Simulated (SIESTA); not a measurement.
Runs of SIESTA 5.4.2 on Ta2CuN4. The cell holds a slab with vacuum, 7 atoms: a = 3.136 Å, b = 3.136 Å, c = 22.475 Å, α = 90.00°, β = 90.00°, γ = 120.00°. 

```tsv
level	potentials or basis	gap on the mesh (eV)	largest force (eV/Å)
revPBE	PseudoDojo 0.4 standard (PBE files), DZP (energy shift 0.003 Ry; two zetas on semicore shells)	none	7.55
WC	PseudoDojo 0.4 standard (PBEsol files), DZP (energy shift 0.003 Ry; two zetas on semicore shells)	none	7.41
BLYP	PseudoDojo 0.4 standard (PBE files), DZP (energy shift 0.003 Ry; two zetas on semicore shells)	none	7.84
RPBE	PseudoDojo 0.4 standard (PBE files), DZP (energy shift 0.003 Ry; two zetas on semicore shells)	none	7.55
PBEsol	PseudoDojo 0.4 standard (PBEsol files), DZP (energy shift 0.003 Ry; two zetas on semicore shells)	none	7.37
PW91	PseudoDojo 0.4 standard (PBE files), DZP (energy shift 0.003 Ry; two zetas on semicore shells)	none	7.56
LDA	PseudoDojo 0.4 standard (LDA files), DZP (energy shift 0.003 Ry; two zetas on semicore shells)	none	(a)
AM05	PseudoDojo 0.4 standard (PBEsol files), DZP (energy shift 0.003 Ry; two zetas on semicore shells)	none	(b)
```

Alike in all rows: task single point; no spin polarisation; cell as given; k mesh 7 × 7 × 1; smearing fermi-dirac 0.05 eV; grid cutoff 800 Ry; energy shift 0.003 Ry.

Q: Estimate the missing entries.

A: (a) 7.21; (b) 7.32.

Caveats: the basis of atomic orbitals isn't converged, which shifts pressures, moduli and gaps; the run has no spin polarisation; the potentials were made for another functional, which shifts forces and pressure (some runs).

A k mesh can miss the band edges, and the runs leave out spin-orbit coupling on Ta.

A gap of «none» marks a metal or a gap under the smearing width.

Runs at the PBE level aren't shown here.

Cost: 8 timed runs behind this (inputs of 7 atoms) took 2.1 to 2.7 min of wall time each (median 2.5 min), on one thread of Arm Neoverse V1. Of these: BLYP single point, 2.1 min; LDA single point, 2.2 min; PBEsol single point, 2.4 min; AM05 single point, 2.5 min; PW91 single point, 2.6 min; RPBE single point, 2.7 min. Each time covers all that its run computed. The hosts were shared, so the times are rough.
